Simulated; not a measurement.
**LaSF (P4/nmm): zone-centre phonons and dielectric response**

Perturbation theory with PBEsol on the PBEsol cell, ground state and force constants on a 6×6×4 mesh. Calculated for a static, non-magnetic cell.

The symmetry is P4/nmm (No. 129, tetragonal); conventional cell a = 4.004 Å, c = 6.902 Å, 18.44 Å³ an atom. La is surrounded by 4 F at 2.56 Å and 5 S at 2.90–2.95 Å; S is surrounded by 5 La at 2.90–2.95 Å; F is surrounded by 4 La at 2.56 Å.

```cif
data_structure
_symmetry_space_group_name_H-M 'P4/nmm:1'
_symmetry_Int_Tables_number 129
_cell_length_a 4.0039
_cell_length_b 4.0039
_cell_length_c 6.9020
_cell_angle_alpha 90.000
_cell_angle_beta 90.000
_cell_angle_gamma 90.000
_cell_volume 110.65
loop_
_atom_site_label
_atom_site_type_symbol
_atom_site_symmetry_multiplicity
_atom_site_Wyckoff_symbol
_atom_site_fract_x
_atom_site_fract_y
_atom_site_fract_z
_atom_site_occupancy
La1 La 2 c 0.50000 0.00000 0.23034 1
S1 S 2 c 0.50000 0.00000 0.65005 1
F1 F 2 a 0.00000 0.00000 0.00000 1
```

Optical modes without the longitudinal term:
```json
{"ω (cm⁻¹)": "90", "degeneracy": "2", "IR intensity, summed over the level ((D/Å)²/amu)": "0.00"}
{"ω (cm⁻¹)": "165", "degeneracy": "1", "IR intensity, summed over the level ((D/Å)²/amu)": "0.00"}
{"ω (cm⁻¹)": "190", "degeneracy": "1", "IR intensity, summed over the level ((D/Å)²/amu)": "19.98"}
{"ω (cm⁻¹)": "192", "degeneracy": "2", "IR intensity, summed over the level ((D/Å)²/amu)": "45.14"}
{"ω (cm⁻¹)": "204", "degeneracy": "2", "IR intensity, summed over the level ((D/Å)²/amu)": "0.12"}
{"ω (cm⁻¹)": "214", "degeneracy": "2", "IR intensity, summed over the level ((D/Å)²/amu)": "0.00"}
{"ω (cm⁻¹)": "240", "degeneracy": "1", "IR intensity, summed over the level ((D/Å)²/amu)": "0.00"}
{"ω (cm⁻¹)": "251", "degeneracy": "1", "IR intensity, summed over the level ((D/Å)²/amu)": "0.00"}
{"ω (cm⁻¹)": "278", "degeneracy": "2", "IR intensity, summed over the level ((D/Å)²/amu)": "0.00"}
{"ω (cm⁻¹)": "334", "degeneracy": "1", "IR intensity, summed over the level ((D/Å)²/amu)": "3.78"}
```

The zone-centre optical frequencies run from 90 to 334 cm⁻¹, none imaginary (the rest of the zone wasn't tested). With the long-range field the highest mode reaches 392 cm⁻¹. By the program's warning the force constants, and with them frequencies and ε⁰, aren't converged on this mesh. Of the real levels 4 are infrared active, the strongest at 192 cm⁻¹.

The clamped-ion dielectric constant comes out as 6.25 along x and y, 5.01 along z. With the ions relaxed, ε⁰ is 18.1 along x and y, 16.3 along z. Born charges, averaged over directions: La +4.21, S -2.42, F -1.79 e. The program notes that the ground state's band table doesn't vouch for all the bands that the response reads.

For comparison, on the r2SCAN cell the mean ε∞ is 5.20 with r2SCAN (ground state on 6×6×4; least gap 1.87 eV), 5.65 with PBE (ground state on 6×6×4; least gap 1.49 eV).

The runs are scalar-relativistic, without spin-orbit coupling.

Timing: 8 timed runs behind this took 5.9 to 37 s of wall time each (median 18 s), on 2 threads of AMD EPYC 7R13 (Zen 3), plus one NVIDIA H100 GPU for 3 of the runs. For example: PBE band structure (6 atoms), 5.9 s on 2 threads; r2SCAN single point (6 atoms), 7.7 s on 2 threads; PBE relaxation (6 atoms), 16 s on 2 threads; PBEsol phonon run, 17 s on one NVIDIA H100 GPU, with 2 threads; PBEsol relaxation (6 atoms), 23 s on 2 threads; r2SCAN relaxation (6 atoms), 37 s on 2 threads. Launch command of the longest: `dft run input.yaml --threads 2 --pin off --max-ram 20275MiB --backend cpu --events-out ev --progress --plain --runs-dir out`. This isn't a like-for-like benchmark. The hosts were shared with other jobs. The program was a development build.
